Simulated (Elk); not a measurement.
# Fe: largest V_zz against volume scale

All-electron APW+lo DFT of a crystal at fixed atoms, scaled to volume_scale times the given cell; pressure positive in compression, energy less spherical unpolarised free atoms, largest_vzz the field gradient of largest size among the nuclei. The results are calculated, by Elk 11.2.3 patched.

The cell before it is scaled or strained (space group P6_3/mmc, No. 194):
```
Fe
1.0
      2.4342     0.0000     0.0000
     -1.2171     2.1080     0.0000
      0.0000     0.0000     3.8419
Fe
2
Direct
  0.33333 0.66667 0.25000
  0.66667 0.33333 0.75000
```

Settings of every row: method all-electron APW+lo; functional PBE; relativity scalar; k mesh 13x13x8; filling fermi-dirac; smearing width 0.0272 eV; radius times cutoff 8; density cutoff 16 1/bohr; wave l max 10; potential l max 7; inner l max 3; radial mesh scale 2; empty states per atom 8; radial step 4; loop limit 120; point nuclei yes; added local orbitals none.

Atom:
| element | start moment (sign of the seed field) | sphere radius (Å) |
| --- | --- | --- |
| Fe | 0 | 1.0901 |
| Fe | 0 | 1.0901 |

Limits: no gap: field gradients move with the k mesh; the cell comes from a prototype or a list of computed structures and needn't be the stable phase.

| row | volume scale | V (Å³/atom) | largest V_zz (1e21 V/m^2) |
| --- | --- | --- | --- |
| 1 | 0.94 | 9.266 | -0.471 |
| 2 | 0.96 | 9.463 | -0.465 |
| 3 | 0.98 | 9.66 | -0.457 |
| 4 | 0.99 | 9.758 | -0.454 |
| 5 | 1.01 | 9.956 | -0.445 |
| 6 | 1.02 | 10.054 | ? |
| 7 | 1.04 | 10.251 | -0.433 |
| 8 | 1.06 | 10.448 | -0.422 |

Question: what largest V_zz should row 6 give?

Worked fit of largest V_zz. Take t = volume scale − 1. The shown rows have t = -0.06, -0.04, -0.02, -0.01, 0.01, 0.04, 0.06. Their means are -0.0028571 and -0.4496 1e21 V/m^2; the sums about the means are S_tt = 0.01094 and S_ty = 0.004459, whose ratio is the slope. Least squares give largest V_zz = −0.4484 + 0.407 × t 1e21 V/m^2. The rows lie off it by 0.002, 0.000, 0.000, -0.002, -0.001, -0.001, 0.002. The withheld row has t = 0.02, so the fit gives −0.4484 + 0.407 × (0.02) = -0.440 1e21 V/m^2.

The calculation gave -0.443 1e21 V/m^2. The fit lies 0.003 1e21 V/m^2 (6.1 % of the column's range) above it; its largest miss of a shown row is 0.002 1e21 V/m^2.

Cost: 8 timed runs behind this (inputs of 2 atoms) took 23 to 66 s of wall time each (median 33 s), on one thread of Intel Xeon 6975P-C (Granite Rapids) or Intel Xeon Platinum 8375C (Ice Lake). Launch command: `OMP_NUM_THREADS=1 elk`. The hosts were shared with other jobs, which can slow a run.
